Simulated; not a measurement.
Input file:

```yaml
crystal:
  lattice:
    - [-3.3627727815, 3.3627727815, 2.9392735951]
    - [3.3627727815, -3.3627727815, 2.9392735951]
    - [3.3627727815, 3.3627727815, -2.9392735951]
  atoms:
    - { symbol: Rh, position: [0.25, 0.25, 0.0] }
    - { symbol: Rh, position: [0.75, 0.75, 0.0] }
    - { symbol: Pb, position: [0.6657522984, 0.1657522984, 0.8315045969] }
    - { symbol: Pb, position: [0.1657522984, 0.3342477016, 0.5] }
    - { symbol: Pb, position: [0.3342477016, 0.8342477016, 0.1684954031] }
    - { symbol: Pb, position: [0.8342477016, 0.6657522984, 0.5] }
basis:
  ecutwfc: 500
kpoints:
  mp_grid: { grid: [8, 8, 8] }
  band_path:
    path:
      - [[0.0, 0.0, 0.0], [0.0, 0.0, 0.5], [-0.5, 0.5, 0.5], [0.0, 0.0, 0.0], [0.44099631, 0.44099631, -0.44099631]]
      - [[-0.44099631, 0.55900369, 0.44099631], [-0.5, 0.5, 0.5]]
      - [[0.0, 0.0, 0.5], [0.25, 0.25, 0.25], [0.0, 0.5, 0.0], [0.0, 0.0, 0.0]]
    npoints: 14
hamiltonian:
  xc: r2scan
scf:
  occupations: { method: gaussian, width: 0.1 }
  n_extra_bands: 15
output:
  forces: true
  stress: true
  eigenvalues: true
  populations: true
  dos: { projected: true, de: 0.02, nscf_kmesh: { grid: [12, 12, 12] } }
  bader: true
  write_density: true
  write_potential: true
  elf: true
  volumetric_format: npy
```

Launched with
```bash
dft run input.yaml --threads 1 --pin off --max-ram 2560MiB --backend cpu --events-out ev --progress --plain --runs-dir out
```

These are results of DFT r2SCAN, scalar-relativistic, plane waves, PAW, not measurements.

From the run's log, abridged:

```
scf.n_extra_bands = 15 over 45 filled bands (N_el = 90.0): the run solves 60 bands
Pseudopotentials: kind: paw
Pseudopotential: Rh, paw, valence charge 17, recommended cutoff 500 eV (meta_gga)
Pseudopotential: Pb, paw, valence charge 14, recommended cutoff 500 eV (meta_gga)
Functional definition: r2SCAN
Crystal: 6 atoms, lattice volume = 132.952 Å³
Basis set: ecut = 500 eV, 3371 PW (Γ), exchange–correlation on 180×180×180 points (64 copies of the dense FFT grid, shifted against one another)
Bands: 60, of which v1, the nominal top of the filled ones, is band 45 counted from 1 (44 counted from 0)
Symmetry: 16 space group operations
Space group: I4/mcm (ITA 140), of the structure as read, at distance tolerance 5.1e-5 Å
k-points: 59 of 512
Initial density: superposition of atomic densities (neutral atoms: chi_scale 0, normalization atom), corrected by the library's trained network
Initial wavefunctions: pseudopotential atomic-orbital guess
Functional: x = r2scan, c = r2scan; τ floored in thin density (d = 2e-4 eV/Å³)
SCF iter   1: F=—  HF=-60514.605313 eV  |F-HF|=—  |Δ(HF+E_count)|=         —  Δρ=9.74e-3  dr2=1.15e-1  dr2_τ=2.62e-2  ethr=1.77e-3  ⟨swp⟩=7.4  Hψ=16195  notcnv=0  defer=228
SCF iter   2: F=—  HF=-60514.640838 eV  |F-HF|=—  |Δ(HF+E_count)|=   3.55e-2  Δρ=5.12e-3  dr2=1.91e-2  dr2_τ=3.31e-3  ethr=1.28e-4  ⟨swp⟩=2.2  Hψ=5650  notcnv=0  defer=399
SCF iter   3: F=—  HF=-60514.640892 eV  |F-HF|=—  |Δ(HF+E_count)|=   5.48e-5  Δρ=1.96e-3  dr2=5.02e-3  dr2_τ=2.02e-4  ethr=2.12e-5  ⟨swp⟩=2.4  Hψ=5630  notcnv=0  defer=399
SCF iter   4: F=—  HF=-60514.641038 eV  |F-HF|=—  |Δ(HF+E_count)|=   1.46e-4  Δρ=6.31e-4  dr2=5.60e-4  dr2_τ=1.94e-5  ethr=5.58e-6  ⟨swp⟩=2.5  Hψ=5389  notcnv=0  defer=399
SCF iter   5: F=—  HF=-60514.641384 eV  |F-HF|=—  |Δ(HF+E_count)|=   3.46e-4  Δρ=2.64e-4  dr2=1.31e-4  dr2_τ=4.42e-6  ethr=6.22e-7  ⟨swp⟩=2.0  Hψ=4119  notcnv=0  defer=399
SCF iter   6: F=—  HF=-60514.641421 eV  |F-HF|=—  |Δ(HF+E_count)|=   3.69e-5  Δρ=8.61e-5  dr2=1.20e-5  dr2_τ=8.60e-7  ethr=1.45e-7  ⟨swp⟩=2.0  Hψ=4129  notcnv=0  defer=399
SCF iter   7: F=—  HF=-60514.641554 eV  |F-HF|=—  |Δ(HF+E_count)|=   1.33e-4  Δρ=1.67e-5  dr2=5.49e-7  dr2_τ=1.30e-8  ethr=1.33e-8  ⟨swp⟩=2.1  Hψ=3928  notcnv=0  defer=399
SCF iter   8: F=—  HF=-60514.641554 eV  |F-HF|=—  |Δ(HF+E_count)|=   1.33e-7  Δρ=6.16e-6  dr2=1.12e-7  dr2_τ=2.54e-9  ethr=1.11e-10  ⟨swp⟩=19.8  Hψ=30552  notcnv=0
SCF iter   9: F=-60514.641554 eV  HF=-60514.641554 eV  |F-HF|=2.28e-8  |Δ(HF+E_count)|=   1.10e-9  Δρ=3.28e-6  dr2=3.15e-8  dr2_τ=8.66e-10  ethr=1.11e-10  ⟨swp⟩=8.4  Hψ=18711  notcnv=0
SCF 1 converged in 9 iterations: F = -60514.641554 eV  dr2 = 3.15e-8
SCF converged after 9 iterations
Free energy (F): -60514.641554 eV
Harris-Foulkes:  -60514.641554 eV  (|F-HF|=2.28e-8)
Internal energy: -60514.626343 eV  (E = F + TS)
E sigma→0 (E₀):  -60514.633949 eV
Entropy (-TS):   -0.015211 eV (-2.535 meV/atom)
Fermi energy:    14.704232 eV
--- Per-component energies (eV) ---
  E_band       = -400.278435
  E_kinetic    = 2314.905309
  E_local      = -8086.892087  (includes V_loc(G=0)·N_el)
  E_nonlocal   = 2122.602541
  E_hartree    = 3160.565712
  E_xc         = -1263.849630
  E_vxc        = -1206.135293  (∫ρ·V_xc dr)
  E_paw        = -48960.505383  (= ΣΔE_a)
  E_vpaw       = -1950.954414  (= ΣTr[D̂ρ^β])
  E_aug_tail   = 0.001419  (compensation charges beyond the density's cutoff)
  E_vtau       = 85.075478  (kinetic-family band-sum trace: ∫τ·v_τ [+ j·A + Jᵃ·Aᵃ] dr)
  E_ewald      = -9804.576315
  E_core_change = 3.122091  (= ΣΔE_core)
  E_smearing   = -0.015211  (= −TS)
--- Forces (eV/Å), atoms counted from 1 ---
  atom   1  Rh     0.00000000     0.00000000     0.00000000
  atom   2  Rh     0.00000000     0.00000000     0.00000000
  atom   3  Pb    -0.00028473    -0.00028473     0.00000000
  atom   4  Pb     0.00028473    -0.00028473     0.00000000
  atom   5  Pb     0.00028473     0.00028473     0.00000000
  atom   6  Pb    -0.00028473     0.00028473     0.00000000
--- Stress (GPa, compression-positive) ---
        0.032614       0.000000       0.000000
        0.000000       0.032614       0.000000
        0.000000       0.000000       0.020511
  P = ⅓ Tr σ = 0.0286 GPa (0.286 kbar)
--- Band table (eV; the first three rows and the last of 59) ---
  k-point 0: bands = ["-65.4180", "-65.4049", "-32.6589", "-32.5650", "-32.5650", "-32.5482", "-32.5482", "-32.4900", "-3.0430", "-3.0222", "-2.9786", "-2.9705", "-2.9705", "-2.9613", "-2.9481", "-2.8922", "-2.8922", "-2.8584", "-2.8329", "-2.7796", "-2.7796", "-2.7710", "-2.7202", "-2.7202", "-2.7196", "-2.6626", "-2.6626", "-2.6415", "2.2594", "6.4055", "7.3073", "7.3073", "11.2434", "11.3119", "11.4878", "11.4878", "11.8824", "11.9692", "12.8747", "12.8747", "12.9958", "13.2153", "13.6460", "13.6551", "13.7487", "13.7487", "14.8100", "14.8100", "15.3138", "16.1227", "18.8493", "20.1744", "20.1744", "20.8543", "20.9155", "21.4962", "25.8200", "25.8200", "26.8408", "27.1297"]
  k-point 1: bands = ["-65.4180", "-65.4049", "-32.6590", "-32.5651", "-32.5650", "-32.5482", "-32.5482", "-32.4900", "-3.0588", "-3.0129", "-3.0092", "-2.9807", "-2.9646", "-2.9620", "-2.9068", "-2.8936", "-2.8754", "-2.8578", "-2.8394", "-2.8019", "-2.7825", "-2.7534", "-2.7227", "-2.7148", "-2.7120", "-2.6720", "-2.6695", "-2.6328", "2.3759", "6.2891", "7.1042", "7.3437", "10.8573", "11.3602", "11.5529", "11.6397", "11.8498", "12.1815", "12.1941", "12.7976", "12.8148", "13.1818", "13.6943", "13.6956", "13.9807", "14.3167", "14.6362", "15.3315", "15.7928", "16.4628", "18.9753", "19.0956", "19.2568", "21.5332", "21.6187", "22.0830", "24.6953", "25.5221", "26.0352", "26.5139"]
  k-point 2: bands = ["-65.4180", "-65.4049", "-32.6591", "-32.5655", "-32.5649", "-32.5483", "-32.5482", "-32.4901", "-3.0900", "-3.0135", "-3.0099", "-2.9870", "-2.9639", "-2.9507", "-2.9071", "-2.8971", "-2.8524", "-2.8374", "-2.8323", "-2.8233", "-2.7911", "-2.7376", "-2.7314", "-2.7163", "-2.6923", "-2.6872", "-2.6677", "-2.6252", "2.7218", "5.8631", "6.6781", "7.4366", "10.6494", "11.1903", "11.5300", "11.6730", "11.7459", "12.0669", "12.2023", "12.6814", "12.7868", "13.2061", "13.5905", "13.7030", "13.9034", "14.6187", "15.2077", "16.0317", "16.9464", "17.3131", "18.4405", "18.4616", "19.4246", "21.4611", "21.6253", "21.8778", "25.0876", "25.0919", "25.0980", "25.6045"]
  k-point 58: bands = ["-65.4179", "-65.4049", "-32.6596", "-32.5658", "-32.5658", "-32.5483", "-32.5483", "-32.4902", "-3.0907", "-3.0683", "-3.0490", "-2.9881", "-2.9150", "-2.9150", "-2.9114", "-2.9114", "-2.8610", "-2.8610", "-2.8516", "-2.8125", "-2.7817", "-2.7071", "-2.6945", "-2.6847", "-2.6751", "-2.6751", "-2.6668", "-2.6668", "5.3354", "5.3354", "5.5462", "5.9651", "9.0954", "9.3125", "10.8625", "10.8625", "11.8256", "11.8737", "12.3460", "13.0162", "13.4085", "13.4887", "13.4887", "13.6315", "15.2989", "16.6389", "17.5293", "17.5293", "18.1169", "18.1169", "18.1669", "20.6448", "20.6448", "21.1462", "21.2933", "22.9997", "24.4524", "24.4524", "24.6085", "24.6085"]
--- Löwdin populations: 6 sites ---
  site symbol q [e]
     0     Rh     16.9768
     1     Rh     16.9768
     2     Pb     13.9352
     3     Pb     13.9352
     4     Pb     13.9352
     5     Pb     13.9352
  spilling = 0.003393 (of n_electrons = 90.000000)
--- Bader charges: 6 sites ---
  site symbol charge [e]  shift [e]
     0     Rh     -0.5139     0.0000
     1     Rh     -0.5140     0.0000
     2     Pb      0.2570     0.0000
     3     Pb      0.2570     0.0000
     4     Pb      0.2570     0.0000
     5     Pb      0.2570     0.0000
  estimated error of the sums over rays = 3.8e-4 e
```

Self-consistency was reached.

Time: 3.8 min on 1 thread of Arm Neoverse V1, with other jobs on the host, peak memory 1.3 GiB.

Spin-orbit coupling is left out, which matters for the bands of heavy elements.